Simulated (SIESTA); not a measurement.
# SrNbO3 under changes of volume

One of the cells (13.750 Å³/atom); the others are scaled copies at fixed shape and fractional positions:

```
Nb Sr O
1.0
     4.09664    0.00000    0.00000
     0.00000    4.09664    0.00000
     0.00000    0.00000    4.09664
Nb Sr O
1 1 3
Cartesian
  0.0000 0.0000 0.0000
  2.0483 2.0483 2.0483
  2.0483 0.0000 0.0000
  0.0000 0.0000 2.0483
  0.0000 2.0483 0.0000
```

The cell comes from a database or a generator and needn't be the stable form of this composition.

* Program: SIESTA 5.4.2
* Functional: PBEsol
* Potentials or basis: PseudoDojo 0.4 standard (PBEsol files)
* Basis: DZP (energy shift 0.003 Ry; two zetas on semicore shells; d shell added on Sr)
* Grid cutoff: 800 Ry
* Energy shift: 0.003 Ry
* k mesh: 7 × 7 × 7
* Occupations: fermi-dirac, width 0.05 eV
* Spin: no spin polarisation

```tsv
volume (Å³/atom)	energy over the lowest point (meV/atom)	pressure (GPa)
12.672	14.86	8.8
12.942	3.86	4.4
13.211	0.00	0.3
13.750	10.79	-6.5
14.020	24.40	-9.5
14.290	?	?
```

What does the run at 14.290 Å³/atom give?

Energy over the lowest point 42.62 meV/atom; pressure -12.1 GPa.

Worked out: A Birch-Murnaghan fit of order 3 (a polynomial in V^(-2/3)) to the other rows has its minimum at 13.24 Å³/atom with B0 = V·E''(V) = 185 GPa and B' = 3.8. It gives 42.78 meV/atom at 14.290 Å³/atom, against the run's 42.62, and -dE/dV = -12.2 GPa, against -12.1.

Energies are extrapolated to zero smearing.

Caveats: the basis of atomic orbitals isn't converged, which shifts pressures, moduli and gaps; an odd number of electrons without spin polarisation forces a metal; a magnetic or distorted state may lie lower.

Run times: 6 timed runs behind this (PBEsol single point; inputs of 5 atoms) took 1.9 to 2.3 min of wall time each (median 2 min), on one thread of Arm Neoverse V1. Launch command of the longest: `siesta < SrNbO3.fdf > SrNbO3.out 2>&1`. The hosts were shared with other jobs, which can slow a run.
